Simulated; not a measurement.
The system is ScSi.

```xyz
4
Lattice="1.9970 -4.9535 0.0000 1.9970 4.9535 0.0000 0.0000 0.0000 3.6674" Properties=species:S:1:pos:R:3 pbc="T T T"
Sc    1.9970   -3.5744    0.9169
Sc    1.9970    3.5744    2.7506
Si    1.9970   -0.7981    0.9169
Si    1.9970    0.7981    2.7506
```

The cell is a database's computed one.

Base run:

| Quantity | Value |
| --- | --- |
| Program | unnamed code |
| Functional | LDA |
| Potentials or basis | all-electron LAPW, scalar-relativistic |
| Cutoff | 177 eV |
| Density cutoff | 709 eV |
| Basis error allowed | 0.002 eV/atom |
| k mesh | 7 × 7 × 7 |
| Occupations | fermi-dirac, width 0.05 eV |
| Spin | no spin polarisation |

Its results: pressure -5.6 GPa; largest force 0.084 eV/Å.

**Question.** The run is repeated on the same cell with these changes: functional from LDA to PBEsol. What comes out?

**Answer.** Pressure -2.8 GPa; largest force 0.074 eV/Å.

PBEsol binds less tightly than LDA, so the same cell stands under more pressure.

Not every run made on this cell is shown here.

Wall time of the runs with 4 atoms in the input: PBEsol band structure, 30 s; LDA band structure, 31 s. They ran on 2 threads of Intel Xeon at 2.5 GHz (Skylake/Cascade Lake). The times give a sense of scale, and aren't a controlled comparison. The hosts were shared with other jobs. The program was a development build.
